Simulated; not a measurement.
How GdIn answers to pressure

```
Gd In
1.0
     3.79966    0.00000    0.00000
     0.00000    3.79966    0.00000
     0.00000    0.00000    3.79966
Gd In
1 1
Direct
  0.00000 0.00000 0.00000
  0.50000 0.50000 0.50000
```

The conventional cell has a = 3.800 Å, b = 3.800 Å, c = 3.800 Å, α = 90.00°, β = 90.00°, γ = 90.00°. Gd (atom 1) has 8 In at 3.29 Å as nearest neighbours. In (atom 2) has 8 Gd at 3.29 Å as nearest neighbours.

The cell is the one relaxed in the Materials Project (mp-21005), not relaxed further here; entries there can be hypothetical.

Where the f shell is localised, expect the real compound to differ from this run without U.

The magnetic state is the one reached from the start moments; no search over orders was made, so it needn't be the ground state.

Spin–orbit coupling is left out, though it moves levels of the heavy atoms by tenths of an eV or more.

Theory: DFT, PBEsol, all-electron LAPW, scalar-relativistic.

The runs use a Γ-centred 9×9×9 k mesh, Fermi–Dirac smearing of 0.05 eV, basis error target 1 meV/atom, spin-polarised from start moments Gd1 7 μB.

The cell is scaled evenly with fractional coordinates held.

```csv
V/V(cell),P (GPa),cell moment (μB)
0.9405,1.06,7.190
0.9700,-0.77,7.200
1.0000,-2.36,7.203
1.0300,-3.70,7.203
```

Question: From the rows at 0.9700 and 1.0300, what is the bulk modulus at the cell's volume?

Answer: B = −ΔP/Δln V = −[(-3.70) − (-0.77)]/0.06002 = 48.8 GPa. This is the modulus at -2.36 GPa, not at zero pressure.

Question: How does the moment scale with volume?

Answer: dln M/dln V = ln(7.203/7.200)/0.06002 = 0.01: the moment hardly moves, as with a saturated or integer moment.

Question: Predict the row at V/V(cell) = 1.0600. How far is a linear estimate of P off?

Answer: P = -4.81 GPa, moment 7.204 μB. The linear estimate P(cell) − B ln(V/V(cell)) = -5.20 GPa misses by 0.39 GPa, since the modulus falls on expansion.

Timing: 5 timed runs behind this (inputs of 2 atoms) took 34 to 51 s of wall time each (median 40 s), on one thread (processor not recorded). The program was a development build.
